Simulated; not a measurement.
**NbPO5: gradients before and after relaxing the atoms**

Start: a COD entry (the cell was measured well above room temperature).

```cif
data_NbPO5
_symmetry_space_group_name_H-M 'P4/nmm:1'
_symmetry_Int_Tables_number 129
_cell_length_a 6.4043
_cell_length_b 6.4043
_cell_length_c 4.1196
_cell_angle_alpha 90.000
_cell_angle_beta 90.000
_cell_angle_gamma 90.000
loop_
_atom_site_label
_atom_site_type_symbol
_atom_site_symmetry_multiplicity
_atom_site_Wyckoff_symbol
_atom_site_fract_x
_atom_site_fract_y
_atom_site_fract_z
Nb Nb 2 c 0.5000 0.0000 0.7815
P P 2 b 0.5000 0.5000 0.5000
O5 O 2 c 0.5000 0.0000 0.2048
O7 O 8 i 0.0000 0.1945 0.2869
```

One atom of each set is listed.

The numbers come from a DFT calculation (PBE, plane waves and PAW, scalar-relativistic, 420 eV cutoff, Γ-centred 4×4×6 k-points, Fermi–Dirac smearing 0.02 eV).

The largest force at the start is 0.74 eV/Å. Relaxing the ions at fixed cell moves them by 0.048 Å at most (atom 6, O) and 0.027 Å rms. End positions:

Nb (0.5000, 0.0000, 0.7876)
P (0.5000, 0.5000, 0.5000)
O5 (0.5000, 0.0000, 0.2164)
O7 (0.0000, 0.1940, 0.2814)

```tsv
site	moved (Å)	first shell before	first shell after	V_zz before (10²¹ V/m²)	η before
Nb	0.025	5 O at 1.74–1.98 Å	5 O at 1.77–1.98 Å	1.83	0.00
P	0.000	4 O at 1.52 Å	4 O at 1.53 Å	1.23	0.00
O5	0.048	1 Nb at 1.74 Å	1 Nb at 1.77 Å	-0.61	0.00
O7	0.023	1 P at 1.52 Å, 1 Nb at 1.98 Å, angle 153°	1 P at 1.53 Å, 1 Nb at 1.98 Å, angle 152°	9.62	0.01
```

**Question.** What are V_zz and η after the relaxation?

**Answer.** 

```tsv
site	V_zz after	η after	change of V_zz
Nb	1.09	0.00	-0.74
P	0.96	0.00	-0.27
O5	-0.34	0.00	+0.27
O7	9.89	0.00	+0.27
```

The largest change of V_zz is on Nb, from 1.83 to 1.09. In per cent, |V_zz| changes by -40 on Nb, -22 on P, -44 to +3 on O (all sites that start above 0.5).

Without spin–orbit coupling (the program notes it for Nb) the gradients can shift by some per cent, and by up to a factor of two, as the program warns.
After: At this cell the principal stresses reach 6 GPa in size with PBE, which can matter for small gradients.

Cost: of two timed runs behind this (inputs of 14 atoms), the shorter needed 28 s of wall time and the longer 81 s, on one thread of Arm Neoverse V1. Launch command: `dft run input.yaml --threads 1 --pin off --max-ram 2560MiB --backend cpu --events-out ev --progress --plain --runs-dir out`. The hosts were shared, and the program was a development build.
